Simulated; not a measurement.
Stability checks on a candidate for LaF₃

It was relaxed at this level from a cell as deposited in COD.

Method: DFT PBE, scalar-relativistic, plane waves, PAW. The final run on the 8-atom cell used 420 eV, a Γ-centred 6×6×4 mesh, 0.02 eV smearing and no spin polarisation.

```xyz
8
Lattice="4.1985 0.0000 0.0000 -2.0993 3.6360 0.0000 0.0000 0.0000 7.3848" Properties=species:S:1:pos:R:3 pbc="T T T"
La    0.0000    2.4240    1.8462
La    2.0993    1.2120    5.5386
F     0.0000    0.0000    1.8462
F     0.0000    0.0000    5.5386
F     0.0000    2.4240    4.2718
F     2.0993    1.2120    0.5793
F     0.0000    2.4240    6.8055
F     2.0993    1.2120    3.1131
```

Formation energies are uncorrected and refer to the elements' standard structures at the same level (F₂ as a molecule).

Question: These tests were run: energy against the elements; random kick, then relaxation without symmetry; phonons on a 2×2×1 q mesh; elastic tensor. What do they show?

Answer:

```
                                         test                            result
                  energy against the elements                    −4.119 eV/atom
random kick, then relaxation without symmetry                           returns
                    phonons on a 2×2×1 q mesh  imaginary modes down to 54i cm⁻¹
                               elastic tensor            least eigenvalue 7 GPa
```

It fails one test: phonons on a 2×2×1 q mesh. So it isn't even a local minimum.

The kick test ran on a coarse mesh. The run for the phonons used a 6×6×4 k mesh. The run for the elastic tensor used a 6×6×4 k mesh.

Wall-clock times, where recorded: PBE single point (8 atoms), 3.7 s; PBE cell relaxation (2 runs, 8 atoms), 8.6 to 31 s each; PBE elastic-constant run (8 atoms), 2.8 min; PBE phonon run, 4.6 min. They ran on one thread of Intel Xeon 6975P-C (Granite Rapids). Launch command: `dft run input.yaml --threads 1 --pin off --max-ram 2560MiB --backend cpu --events-out ev --progress --plain --runs-dir out`. This isn't a like-for-like benchmark. The hosts were shared, and the program was a development build.
